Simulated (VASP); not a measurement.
# LiBr: G0W0 in imaginary time on PBE

LiBr, Fm-3m (no. 225), 2 atoms in the cell. PBE, GW; PAW potentials Br_GW, Li_GW (PBE set).

GW scheme: G0W0 low-scaling; Iterations: 1; Orbital cutoff (eV): 300; Response cutoff (eV): 100; Empty bands, in units of the plane waves under the response cutoff: 1; Frequency points: 12.

## Input

INCAR.step1:
```
SYSTEM = LiBr
ALGO = Normal
EDIFF = 1E-8
ENCUT = 300
GGA = PE
ISMEAR = 0
LASPH = .True.
LCHARG = .False.
LREAL = .False.
LWAVE = .True.
NELM = 150
PREC = Accurate
SIGMA = 0.05
```

INCAR.step2, as INCAR.step1 but for:
```
- ALGO = Normal
- NELM = 150
+ ALGO = Exact
+ ISTART = 1
+ LOPTICS = .True.
+ NBANDS = 96
+ NELM = 1
```

INCAR.step3:
```
SYSTEM = LiBr
ALGO = G0W0R
ENCUT = 300
ENCUTGW = 100
GGA = PE
ISMEAR = 0
ISTART = 1
LASPH = .True.
LCHARG = .False.
LFOCKSTD = .True.
LREAL = .False.
LWAVE = .False.
MAXMEM = 1800
NBANDS = 96
NBANDSGW = 8
NOMEGA = 12
PREC = Accurate
PRECFOCK = Fast
SIGMA = 0.05
```

KPOINTS:
```
k-points
0
Gamma
  2 2 2
```

POSCAR:
```
LiBr
1.0
    0.0000000000      2.7506500000      2.7506500000
    2.7506500000      0.0000000000      2.7506500000
    2.7506500000      2.7506500000      0.0000000000
Br Li
1 1
Direct
    0.5000000000      0.5000000000      0.5000000000
    0.0000000000      0.0000000000      0.0000000000
```

Commands (each step's output is kept before the next begins):
```
cat potpaw_PBE.64/Br_GW/POTCAR potpaw_PBE.64/Li_GW/POTCAR > POTCAR
cp INCAR.step1 INCAR
mpirun -np 4 vasp_std > vasp.out
cp INCAR.step2 INCAR
mpirun -np 4 vasp_std > vasp.out
cp INCAR.step3 INCAR
mpirun -np 4 vasp_std > vasp.out
```

## Result

- Quasiparticle gap on the mesh (eV): 6.66
- Gap of the starting point on the mesh (eV): 4.82
- Quasiparticle gap at the zone centre (eV): 6.66
- Starting gap at the zone centre (eV): 4.82
- Correction of the gap between the band edges on the mesh (eV): 1.84
- Shift of the valence top (eV): -1.31
- Shift of the conduction bottom (eV): 0.52
- Z of the valence top at the zone centre: 0.76

Levels near the gap:

| k point | band | start (eV) | quasiparticle (eV) |
|---|---|---|---|
| 0 0 0 | 1 | -13.89 | -14.66 |
| 0 0 0 | 2 | -0.50 | -1.82 |
| 0 0 0 | 3 | -0.50 | -1.82 |
| 0 0 0 | 4 | -0.50 | -1.82 |
| 0 0 0 | 5 | 4.32 | 4.85 |
| 0 0 0 | 6 | 9.87 | 10.37 |
| 0 0 0 | 7 | 9.87 | 10.37 |
| 0 0 0 | 8 | 9.87 | 10.37 |

Limits: the gaps are those between levels on the mesh, so a band edge that lies off it isn't seen.

VASP 6.6.1 took 19 s on 4 cores (AMD EPYC 9R45 (Zen 5)), a shared host.
